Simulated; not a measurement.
## BaO: stiffness from a series of strains

```xyz
2
Lattice="0.0000 2.7500 2.7500 2.7500 0.0000 2.7500 2.7500 2.7500 0.0000" Properties=species:S:1:pos:R:3 pbc="T T T"
Ba    0.0000    0.0000    0.0000
O     2.7500    2.7500    2.7500
```

Atom numbers follow the list: Ba1, O2.

The cell is COD entry 5910030, as deposited and not checked against the literature; nothing was relaxed. It differs from other determinations.

Spin–orbit coupling is left out, though it moves levels of the heavy atoms by tenths of an eV or more.

Theory: DFT, PBE, all-electron LAPW, scalar-relativistic.

The runs use a Γ-centred 8×8×8 k mesh, Fermi–Dirac smearing of 0.02 eV, basis error target 0.5 meV/atom, no spin polarisation.

The strain is applied along the Cartesian axes of the cell as listed (the other components stay zero). Fractional coordinates are held (clamped ions).

σ is the change of stress from the unstrained cell, whose pressure is 3.03 GPa (positive in compression); in σ tension is positive, so slopes are stress–strain coefficients at that pressure.

Only quantities that a quadratic follows smoothly over the whole series are listed; rougher ones are left out.

```
    εzz  σzz (GPa)  σxx (GPa)
-0.0300      -5.14      -1.71
-0.0200      -3.22      -1.11
 0.0000       0.00       0.00
 0.0100       1.34       0.51
 0.0200       2.53       1.00
 0.0300       3.58       1.46
```

Question: Fit the series and read off the stiffness at zero strain.

Answer: Least-squares fits y = p0 + p1 x + p2 x² to the rows give σzz (GPa): p1 = 145, p2 = -860; σxx (GPa): p1 = 52.8, p2 = -140. So C11 = 145 GPa and C12 = 53 GPa, which gives B = (C11 + 2 C12)/3 = 84 GPa.

Question: One run, at εzz = -0.0100, is withheld. Predict its row.

Answer: The fits give -1.54, -0.54; the run gave -1.52, -0.54.

Cost: 7 timed runs behind this (inputs of 2 atoms) needed 18 to 20 s of wall time each (median 18 s), on one thread of Arm Neoverse V1 or Intel Xeon Platinum 8488C (Sapphire Rapids). Launch command of the longest: `dft run input.yaml --threads 1 --pin off --max-ram 2048MiB --backend cpu --events-out ev --progress --plain --runs-dir out`. The hosts were shared, so the times are rough. The program was a development build.
